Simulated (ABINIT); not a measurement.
Set up this calculation in ABINIT 10.8.3 (patched build), as the native input.

| Property | Result |
| --- | --- |
| Task | relaxation of cell and atoms |
| Functional | PBEsol |
| Potentials or basis | JTH PAW PBE v2.0 |
| Cutoff | 707 eV |
| k mesh | 4 × 4 × 4 |
| Occupations | fermi-dirac, width 0.05 eV |
| Spin | no spin polarisation |
| Cell freedom (optcell) | 2 |
| Cutoff smearing ecutsm (Ha) | 0.5 |
| Optimiser (ionmov) | 2 |
| Force stop (Ha/bohr) | 0.0001 |
| Fine-grid cutoff | 1306.15 eV |

CuCl2:

```
CELL_PARAMETERS angstrom
-2.25486 2.25486 6.85990
2.25486 -2.25486 6.85990
2.25486 2.25486 -6.85990
ATOMIC_POSITIONS crystal
Cu 0.00000 0.00000 0.00000
Cl 0.00000 0.50000 0.50000
Cl 0.50000 0.00000 0.50000
```

Measurements of this composition are mostly on another form, of space group No. 12.

These files were run (other wordings do the same):

run.abi

```
pp_dirpath "./"
pseudos "Cu.GGA_PBE-JTH.xml, Cl.GGA_PBE-JTH.xml"

acell 7.5648560719 7.5648560719 7.5648560719 Angstrom
rprim
    -0.2980703107     0.2980703107     0.9068120973
     0.2980703107    -0.2980703107     0.9068120973
     0.2980703107     0.2980703107    -0.9068120973
ntypat 2
znucl 29 17
natom 3
typat 1 2 2
xred
     0.0000000000     0.0000000000     0.0000000000
     0.0000000000     0.5000000000     0.5000000000
     0.5000000000     0.0000000000     0.5000000000
chkprim 0
chksymtnons 0
tolsym 1.0e-6

ecut 26.0
pawecutdg 48.0
pawxcdev 0

kptopt 1
ngkpt 4 4 4
nshiftk 1
shiftk 0.0 0.0 0.0

ixc -116133

nband 21
occopt 3
tsmear 0.05 eV

nstep 100
tolvrs 1.0e-9

iomode 3
prtwf 0
prtden 0
prteig 0
prtebands 0

ionmov 2
ntime 60
tolmxf 0.0001
optcell 2
dilatmx 1.08
ecutsm 0.5
```

Potentials or basis: JTH PAW PBE v2.0.

Launch:

```bash
$ abinit run.abi > log 2>&1
```

Results of the run:

```json
{"Relaxed volume": "45.30 Å³/atom", "Relaxed cell": "a = 7.547 Å, b = 7.547 Å, c = 7.547 Å, α = 145.70°, β = 145.70°, γ = 49.29°", "Space group after relaxing (to 0.05 Å)": "I4/mmm (No. 139)", "Energy gained by relaxing": "5.3 meV/atom", "Ionic steps": "4", "Pressure after relaxing": "0.0 GPa", "Band gap on the k mesh": "none (metal or under the smearing width)", "Valence electrons inside the program's atomic spheres": "Cu 17.29; Cl 4.34"}
```

Caveat: the k mesh is coarse (spacing up to 0.49 Å⁻¹), so the values aren't converged; the PAW data sets were made with another functional, which shifts forces and pressure a little; an odd number of electrons without spin polarisation forces a metal; a magnetic or distorted state may lie lower; the run has no spin polarisation; semilocal functionals often make such compounds metallic where correlation or magnetic order opens a gap, which also shifts bond lengths.

It took 11 min on 1 thread of Arm Neoverse V2 (shared host), peak memory 0.47 GiB.
